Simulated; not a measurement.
All numbers below come from DFT PBE, scalar-relativistic, plane waves, PAW. Settings: cutoff 420 eV, Γ-centred meshes spaced at most about 0.3 Å⁻¹, and about 0.25 Å⁻¹ or finer for metals (2π included), Gaussian smearing. No spin polarisation.

These are static total energies at zero pressure.

Problem. Order these relaxed structures of BiSe2 by energy, lowest first, with the energy over the lowest of them.
A.

```
Bi Se
1.0
    -2.54796    2.54796    8.69673
     2.54796   -2.54796    8.69673
     2.54796    2.54796   -8.69673
Bi Se
2 4
Direct
  0.00000 0.00000 0.00000
  0.75000 0.25000 0.50000
  0.17500 0.17500 0.00000
  0.92500 0.42500 0.50000
  0.57500 0.07500 0.50000
  0.82500 0.82500 0.00000
```

B.

```
Bi Se
1.0
    -2.37680    2.37680    3.86921
     2.37680   -2.37680    3.86921
     2.37680    2.37680   -3.86921
Bi Se
1 2
Direct
  0.00000 0.00000 0.00000
  0.75000 0.25000 0.50000
  0.25000 0.75000 0.50000
```

C.

```
Bi Se
1.0
     0.00000    4.17509    4.17509
     4.17509    0.00000    4.17509
     4.17509    4.17509    0.00000
Bi Se
2 4
Direct
  0.00000 0.00000 0.00000
  0.25000 0.25000 0.25000
  0.62500 0.62500 0.62500
  0.62500 0.62500 0.12500
  0.62500 0.12500 0.62500
  0.12500 0.62500 0.62500
```

D.

```
Bi Se
1.0
    -1.90326    1.90326    5.28881
     1.90326   -1.90326    5.28881
     1.90326    1.90326   -5.28881
Bi Se
1 2
Direct
  0.00000 0.00000 0.00000
  0.64593 0.64593 0.00000
  0.35407 0.35407 0.00000
```

Solution. B (0 meV/atom), A (90 meV/atom), D (103 meV/atom), C (525 meV/atom). Forms: B I4/mmm; A anatase type, I4_1/amd; D I4/mmm; C Fd-3m. Counting Se atoms around Bi (those within 1.25 times the shortest such distance or 1.15 times the sum of covalent radii; a plus sign parts nearer from farther groups; the shortest distance is added where it is long for a bond): B has Bi 8; A has Bi 6; D has Bi 8+2; C has Bi 12 from 3.5 Å. All come from invented guesses. The lowest form computed isn't among them: it has space group C2/m (No. 12), 29.9 Å³/atom, is reached from a Materials Project cell and lies 246 meV/atom below the best shown.

For metals, differences of a few meV/atom aren't resolved. No dispersion correction is applied, so the spacing and binding between layers, chains or molecules are poorly described (I4/mmm at 25.5 Å³/atom), and this can change margins and order among such cells. These runs have no spin–orbit coupling, which can matter for Bi. In I4/mmm at 29.1 Å³/atom, I4/mmm at 25.5 Å³/atom an odd number of electrons in the primitive cell allows no gap without spin; a larger cell or a magnetic state could open one. Cells relaxed within their symmetry can be saddle points. Some structure types and database cells were kept out of the candidates from the start, so a known form may be missing.
